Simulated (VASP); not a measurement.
# Settings for BeTe: elastic tensor from stress against strain

BeTe, F-43m (no. 216), 2 atoms in the cell. LDA, elastic tensor from stress against strain; PAW potentials Te, Be (LDA set). VASP 6.6.1.

Wanted: bulk modulus within 1.5 %; shear modulus within 3 %; lowest eigenvalue of the elastic tensor within 5 %.

Geometry: relaxed with this functional.

The series start from Plane-wave cutoff (eV): 380; k mesh: 8x8x8; Strain step: 0.005; SCF threshold (eV): 1e-7; Ions under strain: relaxed at each strain. Each series keeps the choices made before it, and each single choice may use up half of a tolerance. Times cover all steps of a run.

## Plane-wave cutoff (eV)

| Plane-wave cutoff (eV) | Bulk modulus (GPa) | Shear modulus (GPa) | Lowest eigenvalue of the elastic tensor (GPa) | Time (s) |
|---|---|---|---|---|
| 250 | 63.64 | 43.02 | 53.31 | 15 |
| 290 | 63.82 | 43.08 | 53.37 | 17 |
| 320 | 63.82 | 43.08 | 53.37 | 18 |
| 380 | 64.23 | 43.08 | 53.37 | 30 |
| 450 (reference) | 63.82 | 43.08 | 53.37 | 32 |

Chosen: 250, the loosest value from which every tighter one stays within half of the tolerance.

## k mesh

| k mesh | Bulk modulus (GPa) | Shear modulus (GPa) | Lowest eigenvalue of the elastic tensor (GPa) | Time (s) |
|---|---|---|---|---|
| 4x4x4 | 64.64 | 43.23 | 53.92 | 8.4 |
| 6x6x6 | 63.79 | 43.13 | 53.47 | 10 |
| 8x8x8 | 63.64 | 43.02 | 53.31 | 15 |
| 10x10x10 | 63.67 | 43.02 | 53.29 | 21 |
| 12x12x12 (reference) | 63.64 | 43.03 | 53.32 | 30 |

Chosen: 6x6x6.

## Strain step

| Strain step | Bulk modulus (GPa) | Shear modulus (GPa) | Lowest eigenvalue of the elastic tensor (GPa) |
|---|---|---|---|
| 0.005 | 63.79 | 43.13 | 53.47 |
| 0.0025 | 63.77 | 43.08 | 53.28 |
| 0.01 | 63.8 | 43.01 | 53.26 |
| 0.02 | 63.94 | 42.88 | 53.06 |
| 0.04 | 64.16 | 42.83 | 53.2 |

Chosen: 0.005.

## SCF threshold (eV)

| SCF threshold (eV) | Bulk modulus (GPa) | Shear modulus (GPa) | Lowest eigenvalue of the elastic tensor (GPa) |
|---|---|---|---|
| 1e-6 | 63.79 | 43.29 | 53.79 |
| 1e-7 | 63.79 | 43.13 | 53.47 |
| 1e-8 (reference) | 63.83 | 42.91 | 53.01 |

Chosen: 1e-6.

## Ions under strain

| Ions under strain | Bulk modulus (GPa) | Shear modulus (GPa) | Lowest eigenvalue of the elastic tensor (GPa) | Time (s) |
|---|---|---|---|---|
| relaxed at each strain | 63.79 | 43.29 | 53.79 | 9.5 |
| clamped | 63.79 | 49.39 | 62.59 | 7.3 |

Chosen: relaxed at each strain.

## All choices together

| Input | Bulk modulus (GPa) | Shear modulus (GPa) | Lowest eigenvalue of the elastic tensor (GPa) |
|---|---|---|---|
| program defaults, k mesh 4x4x4 (naive) | 64.38 | 40.77 | 50.77 |
| chosen settings | 63.79 | 43.29 | 53.79 |
| reference settings throughout | 63.81 | 42.84 | 52.9 |

The tolerance is met.

The naive input against the chosen one: 4 × 4 × 4 k points instead of 6 × 6 × 6; PREC left to the program instead of Accurate; ENCUT left to the program instead of 250; EDIFF left to the program instead of 1e-6; ISMEAR left to the program instead of 0; SIGMA left to the program instead of 0.02; LREAL left to the program instead of no; LASPH left to the program instead of yes.

## The input

INCAR:
```
SYSTEM = BeTe
PREC = Accurate
ENCUT = 250
EDIFF = 1E-6
ISMEAR = 0
SIGMA = 0.02
LREAL = .False.
LASPH = .True.
ALGO = Normal
NELM = 120
LWAVE = .False.
LCHARG = .False.
GGA = CA
ISIF = 2
KPAR = 4
IBRION = 2
NSW = 30
EDIFFG = -0.002
```

KPOINTS:
```
Automatic mesh
0
Gamma
  6 6 6
  0 0 0
```

POSCAR.step1:
```
BeTe
 1.0000000000000000
     0.0000000000000000    2.7810793701470624    2.7810793701470624
     2.7671739732963272    0.0000000000000000    2.7810793701470624
     2.7671739732963272    2.7810793701470624    0.0000000000000000
 Te  Be
   1   1
Direct
  0.7500000000000001  0.7500000000000001  0.7500000000000000
  0.0000000000000000  0.0000000000000000  0.0000000000000000
```

POSCAR.step2:
```
BeTe
 1.0000000000000000
     0.0000000000000000    2.7810793701470624    2.7810793701470624
     2.7949847669977976    0.0000000000000000    2.7810793701470624
     2.7949847669977976    2.7810793701470624    0.0000000000000000
 Te  Be
   1   1
Direct
  0.7500000000000001  0.7499999999999999  0.7500000000000001
  0.0000000000000000  0.0000000000000000 -0.0000000000000000
```

POSCAR.step3:
```
BeTe
 1.0000000000000000
     0.0000000000000000    2.7741266717216946    2.7741266717216946
     2.7810793701470624   -0.0069526984253677    2.7810793701470624
     2.7810793701470624    2.7810793701470624   -0.0069526984253677
 Te  Be
   1   1
Direct
  0.7499999999999999  0.7500000000000001  0.7500000000000001
  0.0000000000000000  0.0000000000000000  0.0000000000000000
```

POSCAR.step4:
```
BeTe
 1.0000000000000000
     0.0000000000000000    2.7880320685724302    2.7880320685724302
     2.7810793701470624    0.0069526984253677    2.7810793701470624
     2.7810793701470624    2.7810793701470624    0.0069526984253677
 Te  Be
   1   1
Direct
  0.7500000000000004  0.7500000000000002  0.7499999999999999
  0.0000000000000000  0.0000000000000000 -0.0000000000000000
```

Commands (each step's output is kept before the next begins):
```
cat potpaw_LDA.64/Te/POTCAR potpaw_LDA.64/Be/POTCAR > POTCAR
cp POSCAR.step1 POSCAR
mpirun -np 4 vasp_std > vasp.out
rm WAVECAR CHG
cp POSCAR.step2 POSCAR
mpirun -np 4 vasp_std > vasp.out
rm WAVECAR CHG
cp POSCAR.step3 POSCAR
mpirun -np 4 vasp_std > vasp.out
rm WAVECAR CHG
cp POSCAR.step4 POSCAR
mpirun -np 4 vasp_std > vasp.out
```

Limits: the cell was relaxed beforehand at a higher cutoff and on a dense mesh; whether these settings would do for relaxing it wasn't tried.

The chosen input took VASP 6.6.1 9.5 s on 4 cores (Intel Xeon Platinum 8259CL @ 2.50GHz (Skylake/Cascade Lake)), a shared host.
